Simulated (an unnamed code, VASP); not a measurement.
One calculation of MgH2O2, two programs

```xyz
5
Lattice="3.1585 0.0000 0.0000 -1.5793 2.7354 0.0000 0.0000 0.0000 4.6106" Properties=species:S:1:pos:R:3 pbc="T T T"
Mg    0.0000    0.0000    0.0000
H     1.5793    0.9118    2.6007
H     0.0000    1.8236    2.0098
O     1.5793    0.9118    3.5697
O     0.0000    1.8236    1.0409
```

Alike in both runs: functional PBE; dispersion D3(BJ); k mesh 9 × 9 × 6; occupations gaussian, width 0.02 eV; no spin polarisation.

The unnamed code relaxed the structure, and its values are those at the end. VASP's run is a single point on that final structure, the one shown.

|  | VASP | unnamed code |
| --- | --- | --- |
| version | VASP 6.6.1 | unnamed code |
| potentials or method | VASP PAW PBE potentials, release 64 (Mg, H, O) | scalar-relativistic, plane waves, PAW |
| plane-wave cutoff (eV) | 520 | 420 |
| valence electrons in the cell | 16 | 24 |

|  | VASP | unnamed code | unnamed code less VASP |
| --- | --- | --- | --- |
| gap on the k mesh at the Fermi level (eV) | 4.48 | 4.50 | +0.023 |
| least direct gap on the mesh (eV) | 4.48 | 4.50 | +0.023 |
| pressure (GPa) | -0.4 | 0.0 | +0.36 |
| rms of the force components (eV/Å) | 0.063 | 0.001 | -0.0623 |

The two sets of potentials don't hold the same shells in valence. The unnamed code warned: «structure_snapped_to_symmetry».

Caveats: an odd mesh through Γ misses points on the zone boundary, where band edges often lie. PBE gaps usually lie below the measured ones, often by a third to a half.

How long it took:

|  | unnamed code | VASP |
| --- | --- | --- |
| wall time | 18 s | not given |
| run on | 1 thread | 1 core |
| processor | Arm Neoverse V1 | AMD EPYC 7R43 (Zen 3) |
| launch command | `dft run input.yaml --threads 1 --pin off --max-ram 2048MiB --backend cpu --events-out ev --progress --plain --runs-dir out` | `mpirun -np 1 vasp_std > vasp.out` |

Each time is that of a single run on a shared host, so it is rough. The unnamed code's time covers its whole relaxation, of 7 steps. The unnamed code was a development build.
